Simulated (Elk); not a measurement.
S L2,3-edge absorption of TiS

```
Ti S
1.0
     3.26717    0.00000    0.00000
    -1.63359    2.82945    0.00000
     0.00000    0.00000    3.21706
Ti S
1 1
Direct
  0.66667 0.33333 0.00000
  0.00000 0.00000 0.50000
```

Atoms are numbered in the order listed.

Structure from Materials Project entry mp-1018028 (possibly hypothetical), not relaxed further.

Computed with Elk 11.2.3 with local patches, DFT, PBE, all-electron APW+lo, Dirac cores, scalar-relativistic bands with second-variational spin-orbit coupling.

The runs use a Γ-centred 12×12×10 k mesh, Fermi–Dirac smearing of 0.272 eV, R·Kmax = 8 on the mean sphere radius, lmax = 10, no spin polarisation; Elk's stock basis has no local orbital for empty d or f shells, so empty levels can lie too high; no run of a second program bears this one out, and levels, gaps and moments can depend on Elk's basis and start; second-variational spin–orbit splittings of p shells run somewhat low.

The S 2p shell is put among the bands by a local orbital, and Im ε is summed over dipole transitions between independent particles: no core hole and no many-body shifts, Lorentzian width 0.27 eV, then smoothed by a Gaussian of σ = 0.45 eV. The mean is that of the xx, yy and zz components. Energies count from the threshold (the core level to the lowest empty state), 151 eV on the Kohn–Sham scale; measured edges lie higher. Transitions from the deeper spin–orbit partner start 1.3 eV higher, and overlap the range shown. Heights depend on the basis, and the smearing of the occupations adds weight just under the threshold. Peak positions grow less certain, by 1 to 2 eV, past some 12 eV over an onset, and fine ripples come from the finite k mesh.

(1) Where do the distinct peaks (prominence of 5 units or more within the range shown) of the orientation-averaged spectrum lie (height, with the largest as 100)?

(2) Tabulate the spectrum, scaled to 100 at the maximum of the mean.

Results:

(1) 2.2 eV (62), 7.9 eV (94), 11.0 eV (100).

(2) 
```csv
E − threshold (eV),mean,E ∥ x,E ∥ y,E ∥ z
-1.5,5,5,5,5
-1.0,6,6,6,6
-0.5,8,8,8,9
-0.1,13,12,12,14
0.4,20,20,20,22
0.9,31,31,31,32
1.4,45,45,45,44
1.8,58,59,59,54
2.3,62,64,64,56
2.8,55,58,58,50
3.2,47,49,49,43
3.7,39,40,40,36
4.2,33,32,32,33
4.7,33,32,32,36
5.1,41,40,40,43
5.6,53,54,54,52
6.1,65,67,67,61
6.6,76,79,79,69
7.0,85,89,89,77
7.5,92,96,96,83
8.0,94,97,97,87
8.5,89,91,91,86
8.9,86,86,86,86
9.4,91,89,89,97
9.9,97,92,92,108
10.4,98,92,92,110
10.8,100,94,94,111
11.3,99,94,94,108
11.8,94,92,92,99
12.3,90,89,89,92
12.7,83,83,83,84
13.2,75,76,76,74
13.7,68,70,70,65
14.2,63,66,66,59
14.6,59,62,62,54
15.1,58,61,61,52
15.6,60,63,63,53
16.1,62,65,65,57
16.5,67,69,69,64
17.0,72,73,73,70
17.5,74,76,76,72
18.0,71,73,73,68
```

Run time: the Elk run behind this (2 atoms in its input) took 21 min of wall time on one thread (processor not recorded).
